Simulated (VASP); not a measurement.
# EuS (Fm-3m) in VASP: further runs, part 2 of 2

VASP 6.6.1. The steps go on from the part before.

### 4 Single point, PBE, collinear spin, ferromagnetic start

File INCAR:

```
PREC = Accurate
ENCUT = 520
EDIFF = 1E-6
ISMEAR = 0
SIGMA = 0.022
LREAL = False
LASPH = True
NELM = 100
ALGO = Normal
ISIF = 2
LWAVE = False
LCHARG = False
ISPIN = 2
MAGMOM = 7 0
LORBIT = 11
LMAXMIX = 6
GGA = PE
NBANDS = 22
```

File KPOINTS:

```
Automatic mesh
0
Gamma
  8 8 8
```

File POSCAR:

```
EuS
1.0
    0.0000000000      2.9785000000      2.9785000000
    2.9785000000      0.0000000000      2.9785000000
    2.9785000000      2.9785000000      0.0000000000
Eu S
1 1
Direct
    0.0000000000      0.0000000000      0.0000000000
    0.5000000000      0.5000000000      0.5000000000
```

Run with:

```bash
$ cat potpaw_PBE.64/Eu/POTCAR potpaw_PBE.64/S/POTCAR > POTCAR
$ mpirun -np 1 vasp_std > vasp.out
```

Run time: 37 s. Hardware: 1 thread of Intel Xeon 6975P-C (Granite Rapids), shared host; peak memory 0.24 GiB.

It converged, with:

| Property | Result |
| --- | --- |
| Free energy | -19.8974 eV |
| Pressure | -2.8 GPa |
| Band gap on the k mesh | none (metal or under the smearing width) |
| Net moment | 6.99 μB per cell |
| Site moments | Eu +6.59; S -0.07 μB |
| Valence electrons inside the program's atomic spheres | Eu 14.75; S 3.75 |

Levels at points of the mesh, in eV from the Fermi level:
Spin up:
```tsv
k point	band 12	band 13	band 14	band 15	band 16	band 17	band 18	band 19
(0.00, 0.00, 0.00)	-0.21	0.11	0.11	0.11	0.82	1.10	1.10	1.10
(0.50, 0.00, 0.00)	-0.25	-0.25	-0.21	-0.20	2.96	3.24	3.66	3.66
(0.50, 0.50, 0.00)	-0.26	-0.26	-0.22	-0.04	-0.04	3.10	3.24	4.53
```
Spin down:
```tsv
k point	band 4	band 5	band 6	band 7	band 8	band 9	band 10	band 11	band 12	band 13
(0.00, 0.00, 0.00)	-17.93	-13.45	-2.60	-2.60	-2.60	1.45	1.87	1.87	1.87	2.75
(0.50, 0.00, 0.00)	-17.96	-12.49	-5.11	-3.72	-3.72	2.89	4.06	4.14	4.14	4.46
(0.50, 0.50, 0.00)	-18.05	-13.11	-3.73	-2.95	-2.95	-0.12	3.95	3.97	4.30	4.39
```

Caveat: spin-orbit coupling is left out, which moves the levels of the heavy elements; a cell with one magnetic atom can't hold antiferromagnetic order, which such compounds often take; without U or exact exchange the f levels are misplaced, which can close gaps and shift moments and volumes.

### 5 Single point, PBE, collinear spin, ferromagnetic start

File INCAR:

```
ALGO     = Normal         # electronic algorithm
EDIFF    = 1E-6           # SCF threshold, eV
ENCUT    = 520            # plane-wave cutoff, eV
GGA      = PE             # functional
ISIF     = 2              # what is computed and relaxed
ISMEAR   = 0              # smearing method
ISPIN    = 2              # spin polarisation
LASPH    = True           # aspherical terms in the spheres
LCHARG   = True           # write CHGCAR
LELF     = True           # ELF
LMAXMIX  = 6              # l up to which the mixer works
LORBIT   = 11             # projections on sites
LREAL    = False          # projectors in reciprocal space
LVHAR    = True         
LWAVE    = False          # write WAVECAR
MAGMOM   = 7 0            # initial moments
NBANDS   = 22             # bands
NELM     = 120            # most SCF steps
PREC     = Accurate       # precision mode
SIGMA    = 0.026000000000000002 # smearing width, eV
```

File KPOINTS:

```
k-points
0
Gamma
  8 8 8
```

POSCAR is that of step 4.

Run with:

```bash
$ cat potpaw_PBE.64/Eu/POTCAR potpaw_PBE.64/S/POTCAR > POTCAR
$ mpirun -np 1 vasp_std > vasp.out
```

Run time: 35 s. Hardware: 1 thread of Intel Xeon 6975P-C (Granite Rapids), shared host; peak memory 0.24 GiB.

Results (log left out):

```
Free energy                                           : -19.8974 eV
Pressure                                              : -2.8 GPa
Band gap on the k mesh                                : none (metal or under the smearing width)
Net moment                                            : 6.99 μB per cell
Site moments                                          : Eu +6.59; S -0.07 μB
Valence electrons inside the program's atomic spheres : Eu 14.75; S 3.75
```

Levels at points of the mesh, in eV from the Fermi level:
Spin up:
```
           k point  band 12  band 13  band 14  band 15  band 16  band 17  band 18  band 19
(0.00, 0.00, 0.00)    -0.21     0.11     0.11     0.11     0.82     1.09     1.09     1.09
(0.50, 0.00, 0.00)    -0.25    -0.25    -0.22    -0.20     2.96     3.24     3.66     3.66
(0.50, 0.50, 0.00)    -0.26    -0.26    -0.22    -0.04    -0.04     3.10     3.24     4.53
```
Spin down:
```
           k point  band 5  band 6  band 7  band 8  band 9  band 10  band 11  band 12
(0.00, 0.00, 0.00)  -13.45   -2.60   -2.60   -2.60    1.45     1.87     1.87     1.87
(0.50, 0.00, 0.00)  -12.49   -5.11   -3.72   -3.72    2.89     4.06     4.14     4.14
(0.50, 0.50, 0.00)  -13.11   -3.73   -2.95   -2.95   -0.12     3.95     3.97     4.30
```

Caveat: spin-orbit coupling is left out, which moves the levels of the heavy elements; a cell with one magnetic atom can't hold antiferromagnetic order, which such compounds often take; without U or exact exchange the f levels are misplaced, which can close gaps and shift moments and volumes. The state reached can hang on the start; a lower one may exist.

### 6 Single point, PBE, collinear spin, ferromagnetic start

File INCAR:

```
SYSTEM = EuS
PREC = Accurate
ENCUT = 520
EDIFF = 1E-7
ISMEAR = 0
SIGMA = 0.028000000000000004
LREAL = .False.
LASPH = .True.
NELM = 150
ALGO = Normal
ISIF = 2
LWAVE = .False.
LCHARG = .False.
ISPIN = 2
MAGMOM = 7 0
LORBIT = 11
LMAXMIX = 6
GGA = PE
NBANDS = 22
```

File KPOINTS:

```
regular mesh
0
Gamma
  8 8 8
  0 0 0
```

POSCAR is that of step 5.

Potentials or basis: VASP PAW PBE potentials, release 64 (Eu, S).

Run with:

```bash
$ cat potpaw_PBE.64/Eu/POTCAR potpaw_PBE.64/S/POTCAR > POTCAR
$ mpirun -np 1 vasp_std > vasp.out
```

It took 50 s on 1 thread of Intel Xeon Platinum 8488C (Sapphire Rapids), shared host; peak memory 0.24 GiB.

Results (log left out):

- Free energy: -19.8975 eV
- Pressure: -2.8 GPa
- Band gap on the k mesh: none (metal or under the smearing width)
- Net moment: 6.99 μB per cell
- Site moments: Eu +6.59; S -0.07 μB
- Valence electrons inside the program's atomic spheres: Eu 14.75; S 3.75

Levels at points of the mesh, in eV from the Fermi level:
Spin up:
```
           k point  band 13  band 14  band 15  band 16  band 17  band 18
(0.00, 0.00, 0.00)     0.10     0.10     0.10     0.82     1.09     1.09
(0.50, 0.00, 0.00)    -0.25    -0.22    -0.20     2.96     3.24     3.66
(0.50, 0.50, 0.00)    -0.27    -0.22    -0.04    -0.04     3.10     3.24
```
Spin down:
| k point | band 4 | band 5 | band 6 | band 7 | band 8 | band 9 | band 10 | band 11 | band 12 | band 13 |
| --- | --- | --- | --- | --- | --- | --- | --- | --- | --- | --- |
| (0.00, 0.00, 0.00) | -17.93 | -13.45 | -2.60 | -2.60 | -2.60 | 1.45 | 1.87 | 1.87 | 1.87 | 2.74 |
| (0.50, 0.00, 0.00) | -17.96 | -12.49 | -5.11 | -3.73 | -3.73 | 2.89 | 4.06 | 4.13 | 4.13 | 4.46 |
| (0.50, 0.50, 0.00) | -18.05 | -13.11 | -3.73 | -2.95 | -2.95 | -0.12 | 3.95 | 3.97 | 4.30 | 4.39 |

Caveat: spin-orbit coupling is left out, which moves the levels of the heavy elements; a cell with one magnetic atom can't hold antiferromagnetic order, which such compounds often take; without U or exact exchange the f levels are misplaced, which can close gaps and shift moments and volumes. The state reached can hang on the start; a lower one may exist.

### 7 Overview

| task | level | cell | k mesh | cutoff (eV) | smearing | grid for exact exchange (PRECFOCK) | mesh quality | gap on the mesh (eV) | pressure (GPa) | moment (μB) |
| --- | --- | --- | --- | --- | --- | --- | --- | --- | --- | --- |
| relaxation of cell and atoms | HSE03 | relaxed | 4 × 4 × 4 | 600 | fermi-dirac 0.05 eV | Fast | coarse | 0.32 | 0.0 | 7.00 |
| single point | PBE | as given | 8 × 8 × 8 | 520 | gaussian 0.012 eV | - | not flagged | none | -2.8 | 6.99 |
| single point | PBE | as given | 8 × 8 × 8 | 520 | gaussian 0.022 eV | - | not flagged | none | -2.8 | 6.99 |
| single point | PBE | as given | 8 × 8 × 8 | 520 | gaussian 0.026 eV | - | not flagged | none | -2.8 | 6.99 |
| single point | PBE | as given | 8 × 8 × 8 | 520 | gaussian 0.028 eV | - | not flagged | none | -2.8 | 6.99 |

Alike in all rows: potentials or basis VASP PAW PBE potentials, release 64 (Eu, S); spin collinear, ferromagnetic start.

Caveats: some runs use coarse meshes; spin-orbit coupling is left out, which moves the levels of the heavy elements; a cell with one magnetic atom can't hold antiferromagnetic order, which such compounds often take; without U or exact exchange the f levels are misplaced, which can close gaps and shift moments and volumes (some runs); the PAW data sets were made with another functional, which shifts forces and pressure a little (some runs).

Total energies depend on the potentials used, so only differences within one code and one set of settings carry meaning.

### 8 How close it comes

Step 3. Measured gap of EuS: 1.72 eV (optical; 300 K; powder; “Crystal-field mediated electronic transitions of EuS up to 35 GPa”, 2022, pmc:8786971). This calculation gives 0.00 eV (-1.72 eV). So large a miss can be the level of theory's own, or it may mean another phase, state or a wrong row. Spin-orbit coupling on Eu is left out. The value is that of PBE on a finite k mesh, which can miss the band edges, without temperature or zero-point motion. Semilocal functionals fall short of measured gaps as a rule. The run's magnetic order (collinear spin, ferromagnetic start) needn't be the measured crystal's.

Step 4. A measured gap of EuS is 1.72 eV (optical; 300 K; powder; “Crystal-field mediated electronic transitions of EuS up to 35 GPa”, 2022, pmc:8786971); the calculated 0.00 eV misses it by -1.72 eV. So large a miss can be the level of theory's own, or it may mean another phase, state or a wrong row. Spin-orbit coupling on Eu is left out. The value is that of PBE on a finite k mesh, which can miss the band edges, without temperature or zero-point motion. Semilocal functionals fall short of measured gaps as a rule. The run's magnetic order (collinear spin, ferromagnetic start) needn't be the measured crystal's.

Step 5. A measured gap of EuS is 1.72 eV (optical; 300 K; powder; “Crystal-field mediated electronic transitions of EuS up to 35 GPa”, 2022, pmc:8786971); the calculated 0.00 eV misses it by -1.72 eV. So large a miss can be the level of theory's own, or it may mean another phase, state or a wrong row. Spin-orbit coupling on Eu is left out. The value is that of PBE on a finite k mesh, which can miss the band edges, without temperature or zero-point motion. Semilocal functionals fall short of measured gaps as a rule. The run's magnetic order (collinear spin, ferromagnetic start) needn't be the measured crystal's.

Step 6. Against the measured gap of EuS, 1.72 eV (optical; 300 K; powder; “Crystal-field mediated electronic transitions of EuS up to 35 GPa”, 2022, pmc:8786971), the calculated 0.00 eV is off by -1.72 eV. So large a miss can be the level of theory's own, or it may mean another phase, state or a wrong row. Spin-orbit coupling on Eu is left out. The value is that of PBE on a finite k mesh, which can miss the band edges, without temperature or zero-point motion. Semilocal functionals fall short of measured gaps as a rule. The run's magnetic order (collinear spin, ferromagnetic start) needn't be the measured crystal's.
